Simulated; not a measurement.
Runs of the program on Ir. Symmetry: Fm-3m, No. 225, cubic system. The conventional cell has a = 3.831 Å, b = 3.831 Å, c = 3.831 Å, α = 90.00°, β = 90.00°, γ = 90.00°. Ir (site symmetry m-3m) is surrounded by 12 Ir at 2.71 Å.

```tsv
task	level	cell	cutoff (eV)	points for each segment of the path	gap on the mesh (eV)	pressure (GPa)	relaxed volume (Å³/atom)
relaxation of cell and atoms	revPBE	relaxed	420	-	-	0.0	14.61
band structure	r2SCAN	as given	500	14	none	(a)	-
band structure	BLYP	as given	420	14	none	28.8	-
relaxation of cell and atoms	BLYP	relaxed	420	-	none	0.0	15.22
```

Alike in all rows: potentials or basis built-in PAW; no spin polarisation; k mesh 12 × 12 × 12; smearing fermi-dirac 0.05 eV.

Task: Fill in the values left out.

Result: (a) 3.5.

Caveats: the PAW data sets come from PBE, with cores solved anew for the run's functional, which leaves a small shift of forces and pressure; the plane-wave basis is chosen anew once the cell has moved, so the energies of steps on either side of that aren't comparable (some runs); spin-orbit coupling is left out, which moves the levels of the heavy elements (some runs); the pressure on the cell as given is tens of GPa (some runs).

A k mesh can miss the band edges, and the runs leave out spin-orbit coupling on Ir.

A gap of «none» marks a metal or a gap under the smearing width.

Runs at the PBE level aren't shown here.

Wall time of the runs: BLYP band structure, 1.1 s; revPBE cell relaxation, 2.4 s; r2SCAN band structure, 2.6 s; BLYP cell relaxation, 2.8 s. They ran on 2 threads of Arm Neoverse V1. Launch command: `dft run input.yaml --threads 2 --pin off --max-ram 5632MiB --backend cpu --events-out ev --progress --plain --runs-dir out`. The times give a sense of scale, and aren't a controlled comparison. The hosts were shared, and the program was a development build.
